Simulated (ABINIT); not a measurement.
Write the native input for ABINIT 10.8.3 (patched build) that does the following.

* Task: single point
* Functional: PBE
* Potentials or basis: PseudoDojo NC SR PBE v0.5 stringent
* Cutoff: 1116 eV
* k mesh: 10 × 10 × 10
* Occupations: fermi-dirac, width 0.05 eV
* Spin: no spin polarisation

NbAl3:

```
CELL_PARAMETERS angstrom
-1.91698 1.91698 4.29245
1.91698 -1.91698 4.29245
1.91698 1.91698 -4.29245
ATOMIC_POSITIONS crystal
Nb 0.00000 0.00000 0.00000
Al 0.25000 0.75000 0.50000
Al 0.75000 0.25000 0.50000
Al 0.50000 0.50000 0.00000
```

The cell comes from a database or a generator and needn't be the stable form of this composition.

These files were run (other wordings do the same):

run.abi

```
# Pseudopotentials
pp_dirpath "./"
pseudos "Nb.upf, Al.upf"

# Structure
acell 5.0768865549 5.0768865549 5.0768865549 Angstrom
rprim
    -0.3775902617     0.3775902617     0.8454887277
     0.3775902617    -0.3775902617     0.8454887277
     0.3775902617     0.3775902617    -0.8454887277
ntypat 2
znucl 41 13
natom 4
typat 1 2 2 2
xred
     0.0000000000     0.0000000000     0.0000000000
     0.2500000000     0.7500000000     0.5000000000
     0.7500000000     0.2500000000     0.5000000000
     0.5000000000     0.5000000000     0.0000000000

# Plane-wave basis
ecut 41.0

# k points
kptopt 1
ngkpt 10 10 10
nshiftk 1
shiftk 0.0 0.0 0.0

# Exchange and correlation
ixc 11

# Bands and occupations
nband 15
occopt 3
tsmear 0.00183747

# SCF cycle
nstep 100
tolvrs 1.0e-10

# Output
iomode 3
prtwf 0
prtden 0
prteig 0
prtebands 0
enunit 1
```

Potentials or basis: PseudoDojo NC SR PBE v0.5 stringent.

Command:

```bash
$ abinit run.abi > log 2>&1
```

It gave:

The pressure is 1.8 GPa, the band gap on the k mesh is none (metal or under the smearing width) and the valence electrons inside the program's atomic spheres are Nb 9.50; Al 0.94, 0.96.

Wall time 5.9 min on 1 thread of Arm Neoverse V2, with other jobs on the host, peak memory 0.25 GiB.
